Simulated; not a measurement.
Crystal: CaF3.

```
Ca F
1.0
    -1.89941    1.89941    3.22268
     1.89941   -1.89941    3.22268
     1.89941    1.89941   -3.22268
Ca F
1 3
Direct
  0.00000 0.00000 0.00000
  0.50000 0.50000 0.00000
  0.25000 0.75000 0.50000
  0.75000 0.25000 0.50000
```

The cell comes from a database or a generator and needn't be the stable form of this composition.

```yaml
Program: an electronic-structure code
Task: relaxation of cell and atoms
Functional: HSE06
Potentials_or_basis: built-in PAW
Cutoff: "420 eV (not typed: the program's choice for these potentials)"
k_mesh: 6 × 6 × 6
Occupations: fermi-dirac, width 0.05 eV
Spin: no spin polarisation
```

At the start: volume 11.63 Å³/atom.

Task: Where does the relaxation end?

Result: It ends after 9 steps and the volume is 11.47 Å³/atom (-1.3 %); space group I4/mmm (No. 139, to 0.05 Å).

Step by step:
```
step  energy change (eV)  largest force (eV/Å)  volume (Å³)
   1              0.0000                0.0000        46.51
   2             -0.0170                0.0000        45.86
   3             -0.0214                0.0000        45.66
   4             -0.0269                0.0000        45.84
   5             -0.0269                0.0000        45.84
   6             -0.0293                0.0000        45.84
   7             -0.0295                0.0000        45.87
   8             -0.0294                0.0000        45.89
   9             -0.0296                0.0000        45.89
```

Final structure:
```
Ca F
1.0
    -1.94087    1.94087    3.04529
     1.94087   -1.94087    3.04529
     1.94087    1.94087   -3.04529
Ca F
1 3
Direct
  0.00000 0.00000 0.00000
  0.50000 0.50000 0.00000
  0.25000 0.75000 0.50000
  0.75000 0.25000 0.50000
```

Caveat: the k mesh is coarse (spacing up to 0.39 Å⁻¹), so the values aren't converged, least of all with exact exchange; the plane-wave basis is chosen anew once the cell has moved, so the energies of steps on either side of that aren't comparable; the pressure holds a Pulay correction of +0.4 GPa for the finite cutoff; an odd number of electrons without spin polarisation forces a metal; a magnetic or distorted state may lie lower; the PAW data sets come from PBE, with cores solved anew for the run's functional, which leaves a small shift of forces and pressure.

The HSE06 cell relaxation behind this (4 atoms in its input) needed 3.9 min of wall time on one NVIDIA H100 GPU, with 2 threads of AMD EPYC 7R13 (Zen 3). The host was shared, so the time is rough. The program was a development build.
